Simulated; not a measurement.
Density of states of TeAs (Fm-3m, a = 5.904 Å, b = 5.904 Å, c = 5.904 Å, α = 90.00°, β = 90.00°, γ = 90.00°), in states per eV and primitive cell, averaged over bins of 0.4 eV. Method: DFT r2SCAN, scalar-relativistic, plane waves, PAW.

Plane waves to 500 eV, a k mesh through Γ of 12×12×12 on the computed 2-atom cell and Gaussian smearing (0.10 eV); no spin polarisation.

The cell is relaxed at this level. The states (both spins) are summed by tetrahedra on a 18×18×18 mesh at the self-consistent density. Energies are bin centres; the table starts no lower than −8 eV and ends at 6 eV, or lower where the solved bands end.

It is a metal at this level.

```
E − E_F (eV) total As 4p Te 5p Te 5s As 4s
       -7.85   0.07   0.00   0.00   0.03   0.04
       -7.45   0.04   0.00   0.00   0.02   0.02
       -7.05   0.01   0.00   0.00   0.00   0.00
       -6.65   0.23   0.11   0.12   0.00   0.00
       -6.25   0.47   0.22   0.24   0.00   0.01
       -5.85   0.65   0.30   0.34   0.01   0.01
       -5.45   0.84   0.37   0.43   0.01   0.01
       -5.05   1.08   0.48   0.56   0.02   0.02
       -4.65   1.45   0.65   0.75   0.02   0.03
       -4.25   1.44   0.63   0.74   0.02   0.03
       -3.85   1.41   0.60   0.73   0.03   0.04
       -3.45   1.39   0.58   0.72   0.03   0.04
       -3.05   1.37   0.55   0.72   0.03   0.05
       -2.65   1.25   0.47   0.68   0.03   0.05
       -2.25   1.17   0.38   0.68   0.03   0.06
       -1.85   1.27   0.32   0.80   0.03   0.09
       -1.45   0.95   0.19   0.63   0.02   0.09
       -1.05   0.26   0.16   0.08   0.00   0.01
       -0.65   1.04   0.71   0.23   0.05   0.02
       -0.25   1.10   0.69   0.29   0.06   0.03
        0.15   0.98   0.55   0.31   0.05   0.03
        0.55   0.94   0.50   0.33   0.05   0.03
        0.95   0.94   0.49   0.35   0.04   0.03
        1.35   0.95   0.48   0.37   0.04   0.03
        1.75   0.97   0.49   0.39   0.03   0.02
        2.15   1.03   0.52   0.42   0.03   0.02
        2.55   1.24   0.58   0.49   0.02   0.02
        2.95   1.30   0.55   0.47   0.02   0.01
        3.35   1.33   0.54   0.45   0.01   0.01
        3.75   1.34   0.52   0.45   0.01   0.01
        4.15   1.40   0.49   0.43   0.01   0.00
        4.55   1.13   0.32   0.28   0.00   0.00
        4.95   1.06   0.21   0.19   0.00   0.00
        5.35   0.97   0.17   0.15   0.00   0.00
        5.75   0.86   0.10   0.09   0.00   0.00
```

The columns after the total are the Löwdin projections on the occupied valence shells of the potentials. The rest of the total lies in shells that are empty in the free atom, which aren't projected, and between the atoms.

Spin-orbit coupling is left out, which matters for the bands of heavy elements.

Whether TeAs exists in this form wasn't checked.

Cost: 1 run of about 0.65 core-minutes, on Arm Neoverse V1 (shared hosts).